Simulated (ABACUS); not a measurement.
# Si (Fd-3m) in ABACUS: relaxation of cell and atoms with RPBE

Aim: the relaxation of cell and atoms of Si with RPBE.

Program: ABACUS 3.10.1. These are calculated values, not measurements. Logs are shortened: lines on timing, memory, paths and dates and some standing lists are left out, and cuts for length are marked.

## (1) Starting point

Symmetry: Fd-3m, No. 227, cubic system. Conventional cell: a = 5.444 Å, b = 5.444 Å, c = 5.444 Å, α = 90.00°, β = 90.00°, γ = 90.00°. Si (site symmetry -43m) has 4 Si at 2.36 Å as nearest neighbours.

## (2) Relaxation of cell and atoms, RPBE

Contents of INPUT:

```
INPUT_PARAMETERS
suffix              Si
calculation         cell-relax
basis_type          pw
pseudo_dir          ./
symmetry            1
dft_functional      GGA_X_RPBE+GGA_C_PBE
ecutwfc             36
pseudo_rcut         10
nspin               1
nbands              8
ks_solver           dav
smearing_method     fd
smearing_sigma      0.00367493
scf_thr             1e-08
scf_nmax            100
mixing_type         broyden
mixing_beta         0.7
cal_force           1
cal_stress          1
relax_nmax          60
force_thr_ev        0.01
relax_method        cg
out_stru            1
stress_thr          0.5
kpar                4
```

Contents of STRU:

```
ATOMIC_SPECIES
Si 28.0850 Si.upf

LATTICE_CONSTANT
1.8897261246

LATTICE_VECTORS
0.0000000000 2.7218511865 2.7218511865
2.7218511865 0.0000000000 2.7218511865
2.7218511865 2.7218511865 0.0000000000

ATOMIC_POSITIONS
Direct

Si
0.0
2
0.5000000000 0.5000000000 0.5000000000 1 1 1
0.7500000000 0.7500000000 0.7500000000 1 1 1
```

Contents of KPT:

```
K_POINTS
0
Gamma
6 6 6 0 0 0
```

Potentials or basis: PseudoDojo NC SR 0.4.1 PBE standard, plane waves.

Launch:

```
$ OMP_NUM_THREADS=1 mpirun -np 4 abacus > log
```

running log:

```text
ABACUS v3.10.1

               Atomic-orbital Based Ab-initio Computation at UStc

 ------------------------------------------------------------------------------------

 READING GENERAL INFORMATION
                           global_out_dir = OUT.Si/
                           global_in_card = INPUT
                               pseudo_dir = ./
                              orbital_dir =
                                    DSIZE = 4
                                    GSIZE = 1

 READING UNITCELL INFORMATION
                                    ntype = 1
                  lattice constant (Bohr) = 1.88973
              lattice constant (Angstrom) = 1

 READING ATOM TYPE 1
                               atom label = Si
                      L=0, number of zeta = 1
                      L=1, number of zeta = 1
                      L=2, number of zeta = 1
             number of atom for this type = 2

                        TOTAL ATOM NUMBER = 2
DIRECT COORDINATES
    atom                   x                   y                   z     mag                  vx                  vy                  vz
taud_Si1            0.5000000000        0.5000000000        0.5000000000  0.0000        0.0000000000        0.0000000000        0.0000000000
taud_Si2            0.7500000000        0.7500000000        0.7500000000  0.0000        0.0000000000        0.0000000000        0.0000000000

                          Volume (Bohr^3) = 272.157
                             Volume (A^3) = 40.3295

 Lattice vectors: (Cartesian coordinate: in unit of a_0)
                   +0            +2.72185            +2.72185
             +2.72185                  +0            +2.72185
             +2.72185            +2.72185                  +0
 Reciprocal vectors: (Cartesian coordinate: in unit of 2 pi/a_0)
            -0.183699           +0.183699           +0.183699
            +0.183699           -0.183699           +0.183699
            +0.183699           +0.183699           -0.183699
 The esolver type has been set to : ksdft_pw

                PAO radial cut off (Bohr) = 10

 Read in pseudopotential file is Si.upf
                     pseudopotential type = NC
          exchange-correlation functional = PBE
                 nonlocal core correction = 1
                        valence electrons = 4
                                     lmax = 2
                           number of zeta = 2
                     number of projectors = 6
                           L of projector = 0
                           L of projector = 0
                           L of projector = 1
                           L of projector = 1
                           L of projector = 2
                           L of projector = 2
 XC functional updated to : GGA_X_RPBE+GGA_C_PBE
          exchange-correlation functional = GGA_X_RPBE+GGA_C_PBE
     initial pseudo atomic orbital number = 8

 SETUP THE ELECTRONS NUMBER
            electron number of element Si = 4
      total electron number of element Si = 8
            AUTOSET number of electrons:  = 8
                           occupied bands = 4
                                   NBANDS = 8
                                   NLOCAL = 18

 SETUP THE PLANE WAVE BASIS
 energy cutoff for charge/potential (unit:Ry) = 144
            fft grid for charge/potential = [ 27, 27, 27 ]
                        fft grid division = [ 1, 1, 1 ]
        big fft grid for charge/potential = [ 27, 27, 27 ]
                                     nbxx = 19683
                                     nrxx = 19683

 SETUP PLANE WAVES FOR CHARGE/POTENTIAL
                    number of plane waves = 7823
                         number of sticks = 517

 PARALLEL PW FOR CHARGE/POTENTIAL
     PROC   COLUMNS(POT)             PW
        1            517           7823
 --------------- sum -------------------
        1            517           7823
                            number of |g| = 130
                                  max |g| = 12.9581
                                  min |g| = 0

[... 117 lines left out ...]

 Make real space PAO into reciprocal space.
       max mesh points in Pseudopotential = 1001
     dq(describe PAO in reciprocal space) = 0.01
                                    max q = 1208

 number of pseudo atomic orbitals for Si is 2
WARNING: norm of atomic wavefunction # 2 of atomic type Si is 0.999847, renormalized

 -------------------------------------------
 STEP OF RELAXATION : 1
 -------------------------------------------
                                 init_chg = atomic

 PW ALGORITHM --------------- ION=   1  ELEC=   1--------------------------------
 Notice: Threshold on eigenvalues was too large.
 hsover_error=0.08 > DRHO=0.0590968
 Origin diag ethr = 0.01
 New diag ethr = 0.00073871
[... 80 lines left out ...]
 charge density convergence is achieved
 final etot is -230.3559355 eV
 EFERMI = 6.5408221 eV

 STATE ENERGY(eV) AND OCCUPATIONS    NSPIN == 1
[... levels at 4 further k points ...]

------------------------------------------------------------------------------------------
 TOTAL-FORCE (eV/Angstrom)
------------------------------------------------------------------------------------------
                       Si1         0.0000000000         0.0000000000         0.0000000000
                       Si2         0.0000000000         0.0000000000         0.0000000000
------------------------------------------------------------------------------------------
[... 13 lines left out ...]
 Largest gradient in stress is 19.110371 kbar.
 Threshold is 0.500000 kbar.

 Relaxation is not converged yet!
DIRECT COORDINATES
    atom                   x                   y                   z     mag                  vx                  vy                  vz
taud_Si1            0.5000000000        0.5000000000        0.5000000000  0.0000        0.0000000000        0.0000000000        0.0000000000
taud_Si2            0.7500000000        0.7500000000        0.7500000000  0.0000        0.0000000000        0.0000000000        0.0000000000

                          Volume (Bohr^3) = 282.094586
                             Volume (A^3) = 41.802055
[... 10 lines left out ...]
 -------------------------------------------
 STEP OF RELAXATION : 2
 -------------------------------------------

[... set-up of the moved cell ...]

 PW ALGORITHM --------------- ION=   2  ELEC=   1--------------------------------
 Notice: Threshold on eigenvalues was too large.
 hsover_error=0.080000 > DRHO=0.000055
 Origin diag ethr = 0.010000
 New diag ethr = 0.000001

 Density error is 0.000027547204
                          Error Threshold = 0.000000687819
----------------------------------------------------------
     Energy           Rydberg                 eV
----------------------------------------------------------
 E_KohnSham     -16.9310366060       -230.3585708877
 E_Harris       -16.9364388282       -230.4320718918
 E_Fermi        0.4572531553         6.2212483411
----------------------------------------------------------

[... 3 further cycles ...]
 PW ALGORITHM --------------- ION=   2  ELEC=   5--------------------------------

 Density error is 0.000000001455
                          Error Threshold = 0.000000000162
----------------------------------------------------------
     Energy           Rydberg                 eV
----------------------------------------------------------
 E_KohnSham     -16.9310399398       -230.3586162470
 E_KS(sigma->0) -16.9310395848       -230.3586114171
 E_Harris       -16.9310803798       -230.3591664609
 E_band         0.5166017325         7.0287271582
 E_one_elec     4.6271195877         62.9551917202
 E_Hartree      1.1531610652         15.6895611983
 E_xc           -6.1537819174        -83.7264983261
 E_Ewald        -16.5575379653       -225.2768611795
 E_entropy(-TS) -0.0000007100        -0.0000096599
 E_descf        0.0000000000         0.0000000000
[... 4 lines left out ...]
 charge density convergence is achieved
 final etot is -230.35861624702 eV
 EFERMI = 6.20528163587 eV

 STATE ENERGY(eV) AND OCCUPATIONS    NSPIN == 1
[... levels at 4 further k points ...]

------------------------------------------------------------------------------------------
 TOTAL-FORCE (eV/Angstrom)
------------------------------------------------------------------------------------------
                       Si1         0.0000000000         0.0000000000         0.0000000000
                       Si2         0.0000000000         0.0000000000         0.0000000000
------------------------------------------------------------------------------------------
[... 13 lines left out ...]
 Largest gradient in stress is 12.299820 kbar.
 Threshold is 0.500000 kbar.

 Relaxation is not converged yet!
DIRECT COORDINATES
    atom                   x                   y                   z     mag                  vx                  vy                  vz
taud_Si1            0.5000000000        0.5000000000        0.5000000000  0.0000        0.0000000000        0.0000000000        0.0000000000
taud_Si2            0.7500000000        0.7500000000        0.7500000000  0.0000        0.0000000000        0.0000000000        0.0000000000

                          Volume (Bohr^3) = 277.985585
                             Volume (A^3) = 41.193165
[... 10 lines left out ...]
 -------------------------------------------
 STEP OF RELAXATION : 3
 -------------------------------------------

[... set-up of the moved cell ...]

 PW ALGORITHM --------------- ION=   3  ELEC=   1--------------------------------
 Notice: Threshold on eigenvalues was too large.
 hsover_error=0.080000 > DRHO=0.000069
 Origin diag ethr = 0.010000
 New diag ethr = 0.000001

 Density error is 0.000057131140
                          Error Threshold = 0.000000862538
----------------------------------------------------------
     Energy           Rydberg                 eV
----------------------------------------------------------
 E_KohnSham     -16.9312079619       -230.3609023049
 E_Harris       -16.9234919658       -230.2559207916
 E_Fermi        0.4644604770         6.3193089828
----------------------------------------------------------

[... 3 further cycles ...]
 PW ALGORITHM --------------- ION=   3  ELEC=   5--------------------------------

 Density error is 0.000000001415
                          Error Threshold = 0.000000000200
----------------------------------------------------------
     Energy           Rydberg                 eV
----------------------------------------------------------
 E_KohnSham     -16.9312141418       -230.3609863871
 E_KS(sigma->0) -16.9312137002       -230.3609803783
 E_Harris       -16.9311748771       -230.3604521630
 E_band         0.5794814246         7.8842492601
 E_one_elec     4.7371436439         64.4521458011
 E_Hartree      1.1398329848         15.5082233611
 E_xc           -6.1694697293        -83.9399419569
 E_Ewald        -16.6387201579       -226.3814015748
 E_entropy(-TS) -0.0000008833        -0.0000120176
 E_descf        0.0000000000         0.0000000000
[... 68 lines left out ...]
 Largest gradient in stress is 0.013200 kbar.
 Threshold is 0.500000 kbar.

 Relaxation is converged!

 --------------------------------------------
 !FINAL_ETOT_IS -230.3609863870607626 eV
 --------------------------------------------
```

It took 2.2 s on 4 MPI ranks of Intel Xeon Platinum 8488C (Sapphire Rapids), shared host; peak memory 0.36 GiB.

What came out:

- Free energy: -230.3610 eV
- Relaxed volume: 20.60 Å³/atom
- Relaxed cell: a = 3.877 Å, b = 3.877 Å, c = 3.877 Å, α = 60.00°, β = 60.00°, γ = 60.00°
- Space group after relaxing (to 0.05 Å): Fd-3m (No. 227)
- Energy gained by relaxing: 2.5 meV/atom
- Ionic steps: 3
- Pressure after relaxing: 0.0 GPa
- Band gap on the k mesh: 0.83 eV, indirect (least direct gap 2.55 eV)

The path:
| step | energy change (eV) | largest force (eV/Å) | pressure (GPa) | volume (Å³) |
| --- | --- | --- | --- | --- |
| 1 | 0.0000 | 0.0000 | 1.91 | 40.33 |
| 2 | -0.0027 | 0.0000 | -1.23 | 41.80 |
| 3 | -0.0051 | 0.0000 | 0.00 | 41.19 |

Final structure:
```
CELL_PARAMETERS angstrom
0.00000 2.74114 2.74114
2.74114 0.00000 2.74114
2.74114 2.74114 0.00000
ATOMIC_POSITIONS crystal
Si 0.50000 0.50000 0.50000
Si 0.75000 0.75000 0.75000
```

Caveat: the potentials were made for another functional, which shifts forces and pressure. Expect the measured gap to be larger: semilocal functionals such as RPBE lack the derivative discontinuity.
